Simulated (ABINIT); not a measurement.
LuSb in ABINIT: the effect of exchange share

The system is LuSb.

```
Lu Sb
1.0
     0.00000    3.03933    3.03933
     3.03933    0.00000    3.03933
     3.03933    3.03933    0.00000
Lu Sb
1 1
Direct
  0.00000 0.00000 0.00000
  0.50000 0.50000 0.50000
```

The cell is a database's computed one.

Alike in all runs:

| Property | Result |
| --- | --- |
| Program | ABINIT 10.8.3 (patched build) |
| Task | single point |
| Functional | PBE0 |
| Potentials or basis | PseudoDojo NC SR PBE v0.4 lanthanides 3+ (4f in core; v0.4.1 standard for the other elements) |
| Cutoff | 980 eV |
| k mesh | 3 × 3 × 3 |
| Occupations | fermi-dirac, width 0.05 eV |
| Spin | no spin polarisation |
| Share of exact exchange | 0.5 |
| Most SCF steps | 60 |

```csv
exchange share,gap on the mesh (eV),pressure (GPa)
0.25,?,?
0.05,none,-1.1
0.15,none,-2.0
0.35,0.98,-1.0
0.5,1.92,-2.3
```

Problem. What does the run with exchange share 0.25 give?

Solution. gap on the mesh none; pressure -2.8 GPa.

Worked out: The pressure follows no smooth curve through the other rows.

Caveats: all runs use coarse meshes; exact exchange is summed on a coarse mesh, which widens gaps by tenths of an eV; the potentials were made for another functional, which shifts forces and pressure; spin-orbit coupling is left out, which moves the levels of the heavy elements (some runs); an odd mesh through Γ misses points on the zone boundary, where band edges often lie (some runs).

A gap of «none» marks a metal or a gap under the smearing width.

Run times: 5 timed runs behind this (PBE0 single point; inputs of 2 atoms) took 3.5 to 8.2 min of wall time each (median 5 min), on 4 MPI ranks of Arm Neoverse V1. Launch command: `mpirun --bind-to none -np 4 abinit run.abi > log 2>&1`. The hosts were shared, so the times are rough.
